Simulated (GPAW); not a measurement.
Crystal: GaAs.

```xyz
4
Lattice="3.9936 0.0000 0.0000 -1.9968 3.4586 0.0000 0.0000 0.0000 6.5861" Properties=species:S:1:pos:R:3 pbc="T T T"
As    1.9968    1.1529    5.7564
As    0.0000    2.3057    2.4633
Ga    1.9968    1.1529    3.2929
Ga    0.0000    2.3057    6.5860
```

Measurements of this composition are mostly on another form, of space group No. 216.

- Program: GPAW 26.7.0
- Task: relaxation of cell and atoms
- Functional: BP86
- Dispersion: D3(BJ)
- Potentials or basis: PAW data sets generated in the run's folder for this functional
- Cutoff: 600 eV
- Basis: pw
- k mesh: 6 × 6 × 3
- Occupations: fermi-dirac, width 0.05 eV
- Spin: no spin polarisation

At the start: pressure -1.6 GPa; volume 22.74 Å³/atom.

How do energy, volume and symmetry change on relaxing?

Over 3 steps the energy falls by 2.7 meV/atom and the volume is 22.24 Å³/atom (-2.2 %); space group P6_3mc (No. 186, to 0.05 Å).

Step by step:
```tsv
step	energy change (eV)	largest force (eV/Å)	pressure (GPa)	volume (Å³)
1	0.0000	0.0354	-1.64	90.97
2	-0.0023	0.0263	-1.47	90.74
3	-0.0106	0.0352	0.00	88.95
```

Final structure:
```xyz
4
Lattice="3.9635 0.0000 0.0000 -1.9818 3.4325 0.0000 0.0000 0.0000 6.5379" Properties=species:S:1:pos:R:3 pbc="T T T"
As    1.9818    1.1442    5.7104
As    0.0000    2.2883    2.4414
Ga    1.9818    1.1442    3.2727
Ga    0.0000    2.2883    6.5416
```

Caveat: the real-space grid changes only in steps as the cell moves.

Time and hardware: the BP86+D3(BJ) cell relaxation behind this (4 atoms in its input) took 48 s (wall time) on one thread of Arm Neoverse V1. The host was shared with other jobs, which can slow a run.
